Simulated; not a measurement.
Crystal: GeS2.

```
CELL_PARAMETERS angstrom
3.48735 0.00000 0.00000
0.00000 3.48735 0.00000
0.00000 0.00000 11.38043
ATOMIC_POSITIONS crystal
Ge 0.50000 0.50000 0.00000
Ge 0.00000 0.00000 0.50000
S 0.50000 0.00000 0.12346
S 0.50000 0.00000 0.62346
S 0.00000 0.50000 0.37654
S 0.00000 0.50000 0.87654
```

Measurements of this composition are mostly on another form, of space group No. 14.

```yaml
Program: an electronic-structure code
Task: relaxation of cell and atoms
Functional: PBE
Potentials_or_basis: built-in PAW
Cutoff: "420 eV (not typed: the program's choice for these potentials)"
k_mesh: 8 × 8 × 3
Occupations: fermi-dirac, width 0.05 eV
Spin: no spin polarisation
```

At the start: volume 23.07 Å³/atom.

Problem. How do energy, volume and symmetry change on relaxing?

Solution. It ends after 12 steps and the volume is 26.76 Å³/atom (+16.0 %); space group P4_2/nmc (No. 137, to 0.05 Å).

The path:
```tsv
step	energy change (eV)	largest force (eV/Å)	volume (Å³)
1	0.0000	0.3141	138.40
2	-0.0441	0.1863	146.54
3	-0.0574	0.0632	149.07
4	-0.0613	0.0328	151.52
5	-0.0627	0.0007	153.45
6	-0.0628	0.0047	154.44
7	-0.0671	0.0041	154.44
8	-0.0682	0.0072	156.70
9	-0.0686	0.0106	159.43
10	-0.0685	0.0054	160.25
11	-0.0685	0.0014	160.55
12	-0.0691	0.0012	160.55
```

Final structure:
```cif
data_structure
_symmetry_space_group_name_H-M 'P 1'
_symmetry_Int_Tables_number 1
_cell_length_a 3.5161
_cell_length_b 3.5161
_cell_length_c 12.9870
_cell_angle_alpha 90.000
_cell_angle_beta 90.000
_cell_angle_gamma 90.000
_cell_volume 160.55
loop_
_atom_site_label
_atom_site_type_symbol
_atom_site_fract_x
_atom_site_fract_y
_atom_site_fract_z
_atom_site_occupancy
Ge1 Ge 0.50000 0.50000 0.00000 1
Ge2 Ge 0.00000 0.00000 0.50000 1
S1 S 0.50000 0.00000 0.10961 1
S2 S 0.50000 0.00000 0.60961 1
S3 S 0.00000 0.50000 0.39039 1
S4 S 0.00000 0.50000 0.89039 1
```

Caveat: the volume moved by over 15 %; the plane-wave basis is chosen anew once the cell has moved, so the energies of steps on either side of that aren't comparable; this functional lacks dispersion, which binds the layers, so the pressure and a relaxed spacing across them are unreliable, and here the layers came unbound.

Run time: a run of the PBE cell relaxation behind this (6 atoms in its input) took 71 s (wall time) on one thread of Intel Xeon at 2.3 GHz, with a peak memory of 0.48 GiB. Launch command: `dft run input.yaml --threads 1 --pin off --max-ram 3584MiB --backend cpu --events-out ev --progress --plain --runs-dir out`. The host was shared with other jobs. The program was a development build.
